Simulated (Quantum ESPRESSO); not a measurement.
**Ti2Pd under changes of volume**

One of the cells (16.319 Å³/atom); the others are scaled copies at fixed shape and fractional positions:

```
Pd Ti
1.0
    -1.55523    1.55523    5.06029
     1.55523   -1.55523    5.06029
     1.55523    1.55523   -5.06029
Pd Ti
1 2
Cartesian
  0.0000 0.0000 0.0000
  0.0000 0.0000 6.6796
  0.0000 0.0000 3.4410
```

| Property | Result |
| --- | --- |
| Program | Quantum ESPRESSO 7.5 |
| Functional | PBEsol |
| Potentials or basis | GBRV 1.5 PBEsol |
| Cutoff | 612 eV |
| Density cutoff | 4898 eV |
| k mesh | 12 × 12 × 12 |
| Occupations | fermi-dirac, width 0.05 eV |
| Spin | no spin polarisation |

```tsv
volume (Å³/atom)	energy over the lowest point (meV/atom)	pressure (GPa)
15.039	9.74	6.7
15.359	0.00	2.9
16.319	10.68	-6.2
16.639	?	?
16.959	44.59	-10.8
```

Task: What does the run at 16.639 Å³/atom give?

Result: Energy over the lowest point 25.33 meV/atom; pressure -8.6 GPa.

Worked out: A Birch-Murnaghan fit of order 2 (a polynomial in V^(-2/3)) to the other rows has its minimum at 15.65 Å³/atom with B0 = V·E''(V) = 157 GPa at fixed shape and positions, which overstates the stiffness. It gives 25.28 meV/atom at 16.639 Å³/atom, against the run's 25.33, and -dE/dV = -8.5 GPa, against -8.6.

Energies are extrapolated to zero smearing.

Timing: 5 timed runs behind this (PBEsol single point; inputs of 3 atoms) needed 9.7 to 10 min of wall time each (median 9.9 min), on 2 MPI ranks of Arm Neoverse N1. Launch command: `OMP_NUM_THREADS=1 mpirun -n 2 pw.x -nk 2 -in pw.in > pw.out`. The hosts were shared, so the times are rough.
